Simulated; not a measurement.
The system is VSe2.

```
Se V
1.0
     3.35500    0.00000    0.00000
    -1.67750    2.90552    0.00000
     0.00000    0.00000    6.13400
Se V
2 1
Direct
  0.66667 0.33333 0.75000
  0.33333 0.66667 0.25000
  0.00000 0.00000 0.00000
```

Base run:

* Program: an electronic-structure code
* Functional: PBEsol
* Potentials or basis: built-in PAW
* Cutoff: 420 eV (not typed: the program's choice for these potentials)
* k mesh: 8 × 8 × 4
* Occupations: fermi-dirac, width 0.05 eV
* Spin: collinear spin, ferromagnetic start
* Starting moments: [0.0, 0.0, 4.0] μB
* Fixed moment: 4 μB

Its results: pressure 10.0 GPa; site moments Se +0.43; V +2.12 μB; largest force 1.323 eV/Å.

**Question.** The run is repeated on the same cell with these changes: fixed moment from 4 μB to 1 μB; moments at the start from [0.0, 0.0, 4.0] to [0.0, 0.0, 1.0]. What comes out?

**Answer.** Pressure -0.7 GPa; site moments Se -0.04; V +0.92 μB; largest force 0.121 eV/Å.

Caveats: this functional lacks dispersion, which binds the layers, so the pressure and a relaxed spacing across them are unreliable; the total moment is fixed, so each spin has its own Fermi level; the PAW data sets come from PBE, with cores solved anew for the run's functional, which leaves a small shift of forces and pressure; the thresholds are loose for stress; forces of over 1 eV/Å show positions far from the minimum, so gaps and moduli don't describe the material at rest (some runs).

Of two timed runs behind this (PBEsol single point; inputs of 3 atoms), the shorter took 4.6 s of wall time and the longer 5 s, on 2 threads of Arm Neoverse V1. Launch command: `dft run input.yaml --threads 2 --pin off --max-ram 5632MiB --backend cpu --events-out ev --progress --plain --runs-dir out`. The hosts were shared, and the program was a development build.
